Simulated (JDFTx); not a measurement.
HgS under changes of volume

One of the cells (25.047 Å³/atom); the others are scaled copies at fixed shape and fractional positions:

```xyz
2
Lattice="0.0000 2.9259 2.9259 2.9259 0.0000 2.9259 2.9259 2.9259 0.0000" Properties=species:S:1:pos:R:3 pbc="T T T"
Hg    0.0000    0.0000    0.0000
S     4.3888    4.3888    4.3888
```

Measurements of this composition are mostly on another form, of space group No. 152.

```yaml
Program: JDFTx 1.7.0 (patched build)
Functional: PBE
Potentials_or_basis: PseudoDojo-SR-PBE-0.5-standard
Cutoff: 898 eV
Density_cutoff: 3592 eV
k_mesh: 8 × 8 × 8
Occupations: fermi-dirac, width 0.05 eV
Spin: no spin polarisation
```

```csv
volume (Å³/atom),energy over the lowest point (meV/atom),pressure (GPa)
23.544,82.53,9.2
24.045,56.82,7.3
24.546,36.61,5.6
25.047,?,?
25.548,10.42,2.8
26.049,3.45,1.6
26.550,0.00,0.6
```

Question: What does the run at 25.047 Å³/atom give?

Answer: Energy over the lowest point 21.31 meV/atom; pressure 4.1 GPa.

Worked out: A Birch-Murnaghan fit of order 3 (a polynomial in V^(-2/3)) to the other rows has its minimum at 26.85 Å³/atom, just outside them, with B0 = V·E''(V) = 50 GPa and B' = 4.9. It gives 21.32 meV/atom at 25.047 Å³/atom, against the run's 21.31, and -dE/dV = 4.2 GPa, against 4.1.

Energies are extrapolated to zero smearing.

Timing: 7 timed runs behind this (PBE equation of state; inputs of 2 atoms) took 59 s to 2 min of wall time each (median 1.9 min), on one thread of Arm Neoverse V1. Launch command: `jdftx -c 1 -i HgS.in -o HgS.out`. The hosts were shared, so the times are rough.
